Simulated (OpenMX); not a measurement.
# AgRh (P-6m2) in OpenMX: a series of runs

The runs below take AgRh through single point, with PBE.

Everything below comes from runs of OpenMX 3.8.5. Logs are shortened: lines on timing, memory, paths and dates and some standing lists are left out, and cuts for length are marked.

## Step 1: Starting point

It takes space group P-6m2 (No. 187, hexagonal). Conventional cell: a = 2.814 Å, b = 2.814 Å, c = 4.872 Å, α = 90.00°, β = 90.00°, γ = 120.00°. Around Ag (site symmetry -6m2) lie 6 Ag at 2.81 Å and 6 Rh at 2.93 Å. Around Rh (site symmetry -6m2) lie 6 Rh at 2.81 Å and 6 Ag at 2.93 Å.

The cell comes from a database or a generator and needn't be the stable form of this composition.

## Step 2: Single point, PBE

Contents of AgRh.dat:

```
System.CurrrentDirectory             ./
System.Name                          AgRh
DATA.PATH                            ./DFT_DATA13
level.of.stdout                      1
level.of.fileout                     1
Species.Number                       2
<Definition.of.Atomic.Species
  Ag  Ag7.0-s3p2d2           Ag_PBE13
  Rh  Rh7.0-s3p2d2           Rh_PBE13
Definition.of.Atomic.Species>

Atoms.Number                         2
Atoms.SpeciesAndCoordinates.Unit     FRAC
<Atoms.SpeciesAndCoordinates
    1  Ag    0.0000000000    0.0000000000    0.5000000000   8.500  8.500
    2  Rh    0.6666666667    0.3333333333    0.0000000000   7.500  7.500
Atoms.SpeciesAndCoordinates>

Atoms.UnitVectors.Unit               Ang
<Atoms.UnitVectors
     2.8141396046    0.0000000000    0.0000000000
    -1.4070698023    2.4371163874    0.0000000000
     0.0000000000    0.0000000000    4.8718803355
Atoms.UnitVectors>

scf.XcType                           GGA-PBE
scf.SpinPolarization                 off
scf.ElectronicTemperature            580.226
scf.energycutoff                     400.0
scf.maxIter                          100
scf.EigenvalueSolver                 band
scf.Kgrid                            9 9 5
scf.Mixing.Type                      rmm-diisk
scf.Init.Mixing.Weight               0.05
scf.Min.Mixing.Weight                0.001
scf.Max.Mixing.Weight                0.3
scf.Mixing.History                   25
scf.Mixing.StartPulay                8
scf.criterion                        1.0e-8
scf.stress.tensor                    on
MD.Type                              nomd
```

Potentials or basis: OpenMX 2013 PBE set, Ag7.0-s3p2d2, Rh7.0-s3p2d2, grid cutoff 400 Ry.

Run with:

```sh
> openmx AgRh.dat -nt 1 > AgRh.std
```

AgRh.out:

```text
Required cutoff energy (Ryd) for 3D-grids = 400.0000
      Used cutoff energy (Ryd) for 3D-grids = 418.7859, 418.7859, 419.1904
  Num. of grids of a-, b-, and c-axes = 30, 30, 60

  Num.Grid1.    30
  Num.Grid2.    30
  Num.Grid3.    60

  Cell_Volume =    225.483635286151 (Bohr^3)
  GridVol     =      0.004175622876 (Bohr^3)
  Cell vectors (bohr) of the grid cell (gtv)
    gtv_a =  0.177265091543,  0.000000000000,  0.000000000000
    gtv_b = -0.088632545772,  0.153516072482,  0.000000000000
    gtv_c =  0.000000000000,  0.000000000000,  0.153441981387
    |gtv_a| =  0.177265091543
    |gtv_b| =  0.177265091545
    |gtv_c| =  0.153441981387

***********************************************************

***********************************************************
                  SCF history at MD= 1
***********************************************************

   SCF=   1  NormRD=  1.000000000000  Uele= -29.326245611342
   SCF=   2  NormRD=  1.135597631358  Uele= -29.449676478807
   SCF=   3  NormRD=  1.087491611198  Uele= -29.489449819368
   SCF=   4  NormRD=  0.597656884570  Uele= -29.949792530461
   SCF=   5  NormRD=  0.318066360704  Uele= -30.204125999579
   SCF=   6  NormRD=  0.196609877890  Uele= -30.317200825732
   SCF=   7  NormRD=  0.129116123790  Uele= -30.371049700067
   SCF=   8  NormRD=  0.088574951554  Uele= -30.398570078956
   SCF=   9  NormRD=  0.010125928096  Uele= -30.431657205693
   SCF=  10  NormRD=  0.006630935740  Uele= -30.439703643048
   SCF=  11  NormRD=  0.008729798630  Uele= -30.439743306139
   SCF=  12  NormRD=  0.000380089312  Uele= -30.439313535918
   SCF=  13  NormRD=  0.000134958284  Uele= -30.439185911730
   SCF=  14  NormRD=  0.000009118188  Uele= -30.439208455819
   SCF=  15  NormRD=  0.000001762216  Uele= -30.439207879537
   SCF=  16  NormRD=  0.000000255267  Uele= -30.439208006452
   SCF=  17  NormRD=  0.000000015498  Uele= -30.439208018741
   SCF=  18  NormRD=  0.000000002058  Uele= -30.439208016338

***********************************************************
        Total energy (Hartree) at MD = 1
***********************************************************

  Uele.        -30.439208016338

  Ukin.         85.666538167725
  UH0.       -2529.311349769626
  UH1.           0.012513760025
  Una.         -68.447022733242
  Unl.         -17.214870624093
  Uxc0.        -14.693799389494
  Uxc1.        -14.693799389494
  Ucore.      2360.545931618481
  Uhub.          0.000000000000
  Ucs.           0.000000000000
  Uzs.           0.000000000000
  Uzo.           0.000000000000
  Uef.           0.000000000000
  UvdW           0.000000000000
  Utot.       -198.135858359719

  Note:
[... 19 lines left out ...]
  (see also PRB 72, 045121(2005) for the energy contributions)

  Chemical potential (Hartree)      -0.190137370152

***********************************************************
           Eigenvalues (Hartree) of SCF KS-eq.
***********************************************************

   Chemical Potential (Hatree) =  -0.19013737015208
   Number of States            =  32.00000000000004
   Eigenvalues
              Up-spin           Down-spin

   kloop=0
   k1=  -0.44444 k2=  -0.44445 k3=  -0.40000

    1   -2.20832734528650  -2.20832734528650
    2   -2.20485331562664  -2.20485331562664
    3   -2.20443132024153  -2.20443132024153
    4   -1.87863778446785  -1.87863778446785
    5   -1.87047517928493  -1.87047517928493
    6   -1.85710762394534  -1.85710762394534
[... 15 lines left out ...]
   22    0.39318122210085   0.39318122210085
   23    0.44388882848154   0.44388882848154
   [... 15 higher levels ...]

   kloop=1
   k1=  -0.44444 k2=  -0.44445 k3=  -0.20000

    1   -2.20832038296985  -2.20832038296985
    2   -2.20484317261560  -2.20484317261560
    3   -2.20445362672513  -2.20445362672513
    4   -1.87864678967573  -1.87864678967573
    5   -1.87049186371235  -1.87049186371235
    6   -1.85710575778501  -1.85710575778501
[... 15 lines left out ...]
   22    0.32646034589684   0.32646034589684
   23    0.35746947106224   0.35746947106224
   [... 15 higher levels ...]

   [... 200 further k-points ...]

   kloop=202
   k1=   0.00000 k2=  -0.00000 k3=   0.00000

    1   -2.20567510564836  -2.20567510564836
    2   -2.20254591558922  -2.20254591558922
    3   -2.20252222760649  -2.20252222760649
    4   -1.86657429931385  -1.86657429931385
    5   -1.86650305936923  -1.86650305936923
    6   -1.85885037661094  -1.85885037661094
[... 15 lines left out ...]
   22    0.70385287767421   0.70385287767421
   23    0.75551267104670   0.75551267104670
   [... 15 higher levels ...]

***********************************************************
                   Mulliken populations
***********************************************************

  Total spin moment (muB)   0.000000000

                    Up spin      Down spin     Sum           Diff
      1   Ag      8.480944746  8.480944746  16.961889492   0.000000000
      2   Rh      7.519055254  7.519055254  15.038110508   0.000000000

 Sum of MulP: up   =    16.00000 down          =    16.00000
              total=    32.00000 ideal(neutral)=    32.00000

  Decomposed Mulliken populations

    1   Ag          Up spin      Down spin     Sum           Diff
            multiple
  s           0    0.365040778  0.365040778   0.730081556   0.000000000
   sum over m      0.365040778  0.365040778   0.730081556   0.000000000
  s           1   -0.000093928 -0.000093928  -0.000187856   0.000000000
   sum over m     -0.000093928 -0.000093928  -0.000187856   0.000000000
  s           2    0.001837738  0.001837738   0.003675476   0.000000000
   sum over m      0.001837738  0.001837738   0.003675476   0.000000000
   sum over m+mul  0.366784588  0.366784588   0.733569177   0.000000000
  px          0    0.999152212  0.999152212   1.998304424   0.000000000
  py          0    0.999152601  0.999152601   1.998305201   0.000000000
  pz          0    0.999369774  0.999369774   1.998739548   0.000000000
   sum over m      2.997674587  2.997674587   5.995349173   0.000000000
  px          1    0.076635498  0.076635498   0.153270996   0.000000000
  py          1    0.076719775  0.076719775   0.153439550   0.000000000
  pz          1    0.090365691  0.090365691   0.180731381   0.000000000
   sum over m      0.243720964  0.243720964   0.487441927   0.000000000
   sum over m+mul  3.241395550  3.241395550   6.482791100   0.000000000
  d3z^2-r^2   0    0.957522932  0.957522932   1.915045864   0.000000000
  dx^2-y^2    0    0.967734698  0.967734698   1.935469395   0.000000000
  dxy         0    0.967885158  0.967885158   1.935770316   0.000000000
  dxz         0    0.965865214  0.965865214   1.931730428   0.000000000
  dyz         0    0.965851972  0.965851972   1.931703943   0.000000000
   sum over m      4.824859973  4.824859973   9.649719946   0.000000000
  d3z^2-r^2   1    0.008012222  0.008012222   0.016024443   0.000000000
  dx^2-y^2    1    0.008507057  0.008507057   0.017014113   0.000000000
  dxy         1    0.008524574  0.008524574   0.017049148   0.000000000
  dxz         1    0.011436096  0.011436096   0.022872192   0.000000000
  dyz         1    0.011424686  0.011424686   0.022849372   0.000000000
   sum over m      0.047904634  0.047904634   0.095809269   0.000000000
   sum over m+mul  4.872764607  4.872764607   9.745529215   0.000000000

    2   Rh          Up spin      Down spin     Sum           Diff
            multiple
  s           0    0.303034095  0.303034095   0.606068191   0.000000000
   sum over m      0.303034095  0.303034095   0.606068191   0.000000000
  s           1   -0.011192873 -0.011192873  -0.022385745   0.000000000
   sum over m     -0.011192873 -0.011192873  -0.022385745   0.000000000
  s           2    0.001573690  0.001573690   0.003147381   0.000000000
   sum over m      0.001573690  0.001573690   0.003147381   0.000000000
   sum over m+mul  0.293414913  0.293414913   0.586829826   0.000000000
  px          0    0.998983381  0.998983381   1.997966762   0.000000000
  py          0    0.998984632  0.998984632   1.997969264   0.000000000
  pz          0    0.999129742  0.999129742   1.998259484   0.000000000
   sum over m      2.997097755  2.997097755   5.994195511   0.000000000
  px          1    0.087005192  0.087005192   0.174010383   0.000000000
  py          1    0.087103834  0.087103834   0.174207668   0.000000000
  pz          1    0.070490511  0.070490511   0.140981021   0.000000000
   sum over m      0.244599536  0.244599536   0.489199073   0.000000000
   sum over m+mul  3.241697292  3.241697292   6.483394584   0.000000000
  d3z^2-r^2   0    0.820516088  0.820516088   1.641032175   0.000000000
  dx^2-y^2    0    0.745810661  0.745810661   1.491621321   0.000000000
  dxy         0    0.747067590  0.747067590   1.494135180   0.000000000
  dxz         0    0.845095678  0.845095678   1.690191357   0.000000000
  dyz         0    0.844773223  0.844773223   1.689546445   0.000000000
   sum over m      4.003263239  4.003263239   8.006526478   0.000000000
  d3z^2-r^2   1   -0.003761327 -0.003761327  -0.007522653   0.000000000
  dx^2-y^2    1   -0.007986793 -0.007986793  -0.015973587   0.000000000
  dxy         1   -0.007884272 -0.007884272  -0.015768545   0.000000000
  dxz         1    0.000172372  0.000172372   0.000344743   0.000000000
  dyz         1    0.000139831  0.000139831   0.000279662   0.000000000
   sum over m     -0.019320190 -0.019320190  -0.038640380   0.000000000
   sum over m+mul  3.983943049  3.983943049   7.967886098   0.000000000

***********************************************************
       xyz-coordinates (Ang) and forces (Hartree/Bohr)
***********************************************************

<coordinates.forces
  2
    1    Ag     0.00000   0.00000   2.43594   0.000028757820 -0.000048343635 -0.000000003460
    2    Rh     1.40707   0.81237   0.00000  -0.000028764236  0.000048347760  0.000000003460
coordinates.forces>

***********************************************************
       Fractional coordinates of the final structure
***********************************************************

     1     Ag     0.00000000000000   0.00000000000000   0.50000000000000
     2     Rh     0.66666666670000   0.33333333330000   0.00000000000000
```

Wall time 2.4 min (1 thread of Intel Xeon Platinum 8488C (Sapphire Rapids), shared host); peak memory 0.75 GiB.

Results:

* Free energy: -5391.5840 eV
* Pressure: -4.3 GPa
* Band gap on the k mesh: none (metal or under the smearing width)
* Mulliken charges: Ag +0.04; Rh -0.04 e

Forces on the atoms (eV/Å):
```
Ag   0.001 -0.002  0.000
Rh  -0.001  0.002  0.000
```

Levels at points of the mesh, in eV from the Fermi level:
```tsv
k point	band 14	band 15	band 16	band 17	band 18	band 19
(0.00, 0.00, 0.00)	-1.83	-1.81	0.07	0.08	0.26	5.12
```

Caveat: Mulliken charges move with the basis; the basis of atomic orbitals isn't converged, which shifts pressures, moduli and gaps.

## Step 3: Single point, PBE

This run uses another cell than the first one, of 17.35 Å³/atom, 1.038 times its volume.

Changes to AgRh.dat since step 2:

```diff
@@ -20,5 +20,5 @@
 <Atoms.UnitVectors
-     2.8141396046    0.0000000000    0.0000000000
-    -1.4070698023    2.4371163874    0.0000000000
-     0.0000000000    0.0000000000    4.8718803355
+     2.8497654069    0.0000000000    0.0000000000
+    -1.4248827034    2.4679692372    0.0000000000
+     0.0000000000    0.0000000000    4.9335562543
 Atoms.UnitVectors>
```

Potentials or basis: OpenMX 2013 PBE set, Ag7.0-s3p2d2, Rh7.0-s3p2d2, grid cutoff 400 Ry.

Run with:

```sh
> openmx AgRh.dat -nt 1 > AgRh.std
```

Wall time 2.3 min (1 thread of Intel Xeon Platinum 8488C (Sapphire Rapids), shared host); peak memory 0.68 GiB.

It converged, with:

| Item | Value |
| --- | --- |
| Free energy | -5391.5316 eV |
| Pressure | -8.6 GPa |
| Largest force | 0.003 eV/Å |
| Band gap on the k mesh | none (metal or under the smearing width) |
| Mulliken charges | Ag +0.04; Rh -0.04 e |

Forces on the atoms (eV/Å):
```
Ag   0.001 -0.003  0.000
Rh  -0.001  0.003  0.000
```

Levels at points of the mesh, in eV from the Fermi level:
```
           k point  band 12  band 13  band 14  band 15  band 16  band 17  band 18  band 19  band 20  band 21
(0.00, 0.00, 0.00)    -2.96    -2.96    -1.72    -1.70     0.07     0.08     0.36     4.89    23.64    23.68
```

Caveat: Mulliken charges move with the basis; the basis of atomic orbitals isn't converged, which shifts pressures, moduli and gaps.
